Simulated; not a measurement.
Input of a run:

Contents of input.yaml:

```yaml
crystal:
  lattice:
    - [3.99680262, 0.0, 0.0]
    - [0.0, 2.26940313, 3.0597332]
    - [0.0, -2.26940313, 3.0597332]
  atoms:
    - { symbol: La, position: [0.0, 0.00053969, 0.00053969] }
    - { symbol: Ni, position: [0.5, 0.61157844, 0.61157844], spin: 1.0 }
    - { symbol: C, position: [0.5, 0.15180245, 0.45107842] }
    - { symbol: C, position: [0.5, 0.45107842, 0.15180245] }
hamiltonian:
  xc: pbe
  pseudopotentials: { kind: paw }
magnetization:
  spin_polarized: true
kpoints:
  mp_grid: { grid: [5, 5, 5] }
scf:
  occupations: { method: fermi_dirac, width: 0.05 }
output:
  forces: true
  stress: true
elastic:
  mode: relaxed_ion
  stencil: two_point
```

Potentials or basis: built-in PAW.

Launch:

```console
$ dft run input.yaml --threads 2 --pin off --max-ram 5632MiB --backend cpu --events-out ev --progress --plain --runs-dir out
```

**Question.** Estimate the Voigt bulk modulus.

**Answer.** 143 GPa.

**Question.** Predict the absolute moment.

**Answer.** 0.00 μB per cell.

Stress tensor (GPa, compression positive):
```
1.12 0.00 0.00
0.00 2.17 0.00
0.00 0.00 1.84
```

Caveat: elastic constants of metals need much finer meshes, so these are rough. Spin-orbit coupling is left out, which matters for the levels of La.

Time and hardware: the PBE elastic-constant run behind this (4 atoms in its input) took 58 s (wall time) on 2 threads of AMD EPYC 9R45 (Zen 5), with a peak memory of 0.54 GiB. The host was shared, so the time is rough. The program was a development build.
